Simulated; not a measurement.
**AlGaN2: from supercell energies to defect levels (In on the Al site)**

Level of theory: DFT PBE, scalar-relativistic, plane waves, PAW. Run with 420 eV cutoff, 2×2×2 k-mesh, shifted by half a step, Gaussian smearing of 0.01 eV, collinear spin in charge +1, -1 alone.

Host crystal, relaxed:

```
Al Ga N
1.0
     3.16827    0.00000    0.00000
     0.00000    3.16827    0.00000
     0.00000    0.00000    4.46314
Al Ga N
1 1 2
Cartesian
  1.5841 1.5841 2.2316
  0.0000 0.0000 0.0000
  1.5841 0.0000 3.2950
  0.0000 1.5841 1.1681
```

The In on the Al site was set at (0.500, 0.500, 0.500) of the host cell, in a supercell of 32 sites (358 Å³), relaxed at fixed cell in each charge q. The host's Kohn–Sham gap is 2.65 eV and its static dielectric constant 9.6 (mean). For each charge: the supercell's free energy over the neutral one with q electrons exchanged at the valence band top, F(q) − F(0) + qE_v; the image-charge term; and the term that aligns the potential far from the defect with the host's.

```tsv
q	F(q) − F(0) + qE_v (eV)	image charge (eV)	alignment (eV)
+1	-0.283	0.304	0.538
0	0.000	0.000	0.000
-1	4.167	0.304	-0.652
```

**Question.** Add the terms and find the levels between neighbouring charges, ε(q/q′) = [A(q′) − A(q)]/(q − q′), with and without the two corrections.

**Answer.** A(q): 0.559 eV for +1, 0.000 eV for 0, 3.819 eV for -1.
```csv
level,corrected (eV over E_v),uncorrected (eV)
(+1/0),-0.56,0.28
(0/-1),3.82,4.17
```

As a check, a point charge in a simple cubic cell of this volume has q²αe²/(2εL) = 0.298 q² eV (e² = 14.40 eV Å, α = 2.837, L = 7.10 Å); the shape of the real cell can change it somewhat. The term grows as q², so it pushes donor levels down and acceptor levels up. The program doubts the alignment for q = +1, -1, so levels beside it are uncertain by about that term.

**Question.** Which of these charges is lowest with the Fermi level at the valence band top, at mid-gap and at the conduction band bottom?

**Answer.** The line A(q) + qE_F that lies lowest gives the charge: 0 at E_F = 0.00 eV, 0 at E_F = 1.32 eV, 0 at E_F = 2.65 eV. (+1/0) and (0/-1) fall outside this Kohn–Sham gap, so the change of charge isn't reached within it; the real gap is usually wider and may hold a localised level, while a level that comes from a carrier in the host's bands only marks the band edge and moves with it. In charge +1, -1 the cell has partly filled levels, from a carrier spread over the host's bands, a defect level that the small cell broadens into a band, or a degenerate defect level that the symmetric start can't split, so the levels beside it are doubtful. In charge +1 the extra carrier may sit in the host's bands, sampled away from their edge; a term of -0.56 eV would put the level beside it at that edge (it also undoes corrections that don't apply to a spread carrier) and isn't included above. In charge -1 the extra carrier may sit in the host's bands, sampled away from their edge; a term of -1.17 eV would put the level beside it at that edge (it also undoes corrections that don't apply to a spread carrier) and isn't included above. Charges beyond those computed could lie lower near the band edges.

**Question.** The neutral defect forms at 3.50 eV with atoms taken from and returned to the elements. What are the formation energies at those three Fermi levels, and what share of sites would hold the defect at 1200 K with E_F at mid-gap, if the host still stood at that temperature?

**Answer.** E_f = E_f(0) + A(q) + qE_F = 3.50, 3.50, 3.50 eV. In the dilute limit the share is exp(−E_f/k_BT) = exp(−3.496/0.1034) = 2.1×10⁻¹⁵, leaving out degeneracy and vibrational entropy. Both elements stand at their elemental potentials, a limit that the host or competing compounds often put out of reach. The small cell and the narrow Kohn–Sham gap leave errors of tenths of an eV or more, which change the share by orders of magnitude.

Time and hardware: 8 of the runs behind this took 1.9 s to 2.2 min of wall time each (median 29 s), on 1 to 4 threads of Arm Neoverse N1 (where recorded). Among them: PBE single point, 12 s on 4 threads; PBE relaxation (3 runs), 81 s to 2.2 min each on 4 threads. Launch command of the longest: `dft run input.yaml --threads 4 --pin off --max-ram 6144MiB --backend cpu --events-out ev --progress --plain --runs-dir out`. This isn't a like-for-like benchmark. Some machines were shared, so the times are rough. The program was a development build.
